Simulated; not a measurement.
Runs of the program on YCrO4. It takes space group I4_1/amd (No. 141, tetragonal). The conventional cell has a = 7.112 Å, b = 7.112 Å, c = 6.251 Å, α = 90.00°, β = 90.00°, γ = 90.00°. Around Y (site symmetry -4m2) lie 8 O at 2.32 to 2.45 Å. Cr (site symmetry -4m2) is surrounded by 4 O at 1.67 Å. Around O (site symmetry m) lie 1 Cr at 1.67 Å.

| task | level | cell | cutoff (eV) | points for each segment of the path | gap on the mesh (eV) | pressure (GPa) | moment (μB) | relaxed volume (Å³/atom) | largest force (eV/Å) |
| --- | --- | --- | --- | --- | --- | --- | --- | --- | --- |
| relaxation of cell and atoms | PBEsol | relaxed | 420 | - | none | 0.0 | 2.00 | 12.98 | - |
| single point | PBEsol | as given | 420 | - | none | 1.1 | 1.99 | - | 1.30 |
| band structure | r2SCAN | as given | 500 | 10 | none | (a) | 2.00 | - | 1.26 |
| relaxation of cell and atoms | LDA | relaxed | 420 | - | none | 0.0 | (b) | (c) | - |
| relaxation of cell and atoms | r2SCAN | relaxed | 500 | - | none | 0.0 | 2.00 | 13.16 | 0.01 |
| band structure | PBEsol | as given | 420 | 10 | none | 1.1 | 1.99 | - | 1.30 |
| band structure | LDA | as given | 420 | 10 | none | -3.8 | 1.89 | - | 1.02 |

Alike in all rows: potentials or basis built-in PAW; spin collinear, ferromagnetic start; k mesh 6 × 6 × 6; smearing fermi-dirac 0.05 eV.

Q: Fill in the values left out.

A: (a) 2.9; (b) 1.93; (c) 12.59.

Caveats: semilocal functionals often make such compounds metallic where correlation or magnetic order opens a gap, which also shifts bond lengths; only a ferromagnetic start was run, and an antiferromagnetic order may lie lower in energy; the PAW data sets come from PBE, with cores solved anew for the run's functional, which leaves a small shift of forces and pressure; forces of over 1 eV/Å show positions far from the minimum, so gaps and moduli don't describe the material at rest (some runs); the plane-wave basis is chosen anew once the cell has moved, so the energies of steps on either side of that aren't comparable (some runs); the magnetic or orbital state may not be the lowest (some runs).

A k mesh can miss the band edges, and the runs leave out spin-orbit coupling on Y.

A gap of «none» marks a metal or a gap under the smearing width.

Not every run made on this cell is shown here.

Wall-clock times with 12 atoms in the input: PBEsol single point, 15 s; LDA cell relaxation, 29 s; LDA band structure, 44 s; PBEsol band structure, 47 s; r2SCAN band structure, 71 s; PBEsol cell relaxation, 94 s; r2SCAN cell relaxation, 5.2 min. They ran on 4 threads of various AMD EPYC, Arm Neoverse and Intel Xeon processors. Launch command: `dft run input.yaml --threads 4 --pin off --max-ram 11264MiB --backend cpu --events-out ev --progress --plain --runs-dir out`. This isn't a like-for-like benchmark. The hosts were shared, so the times are rough. The program was a development build.
